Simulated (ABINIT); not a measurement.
A run of ABINIT 10.8.3 (patched build):

Contents of run.abi:

```
# Pseudopotentials
pp_dirpath "./"
pseudos "Fe.GGA_PBE-JTH.xml, N.GGA_PBE-JTH.xml"

# Structure
structure "poscar:POSCAR"
natom 3

# Plane-wave basis
ecut 26.0
pawecutdg 48.0
pawxcdev 0

# k points
kptopt 1
ngkpt 12 12 6
nshiftk 1
shiftk 0.0 0.0 0.0

# Exchange and correlation
ixc 11

# Bands and occupations
nband 24
occopt 3
tsmear 0.05 eV

# Spin
nsppol 2
spinat
     0.0000000000     0.0000000000     3.0000000000
     0.0000000000     0.0000000000     3.0000000000
     0.0000000000     0.0000000000     0.0000000000

# SCF cycle
nstep 100
tolvrs 1.0e-9

# Output
iomode 3
prtwf 0
prtden 0
prteig 0
prtebands 0
```

Contents of POSCAR:

```
Fe2N
1.0
    2.6159015938      0.0000000000      0.0000000000
   -1.3079507969      2.2654372341      0.0000000000
    0.0000000000      0.0000000000      4.7099430000
Fe N
2 1
Direct
    0.6666666667      0.3333333333      0.2390770000  Fe
    0.6666666667      0.3333333333      0.7609230000  Fe
    0.0000000000      0.0000000000      0.5000000000  N
```

Potentials or basis: JTH PAW PBE v2.0.

Command:

```console
$ abinit run.abi > log 2>&1
```

Hardware: 1 thread of Arm Neoverse V2, on a shared host.

**Question.** How long does it take, and how much memory?

**Answer.** It took 3.6 min on 1 thread of Arm Neoverse V2 (shared host), peak memory 0.22 GiB. Counts: scf iterations 21, mpi ranks 1, k points 76, bands 24, plane waves 1205.
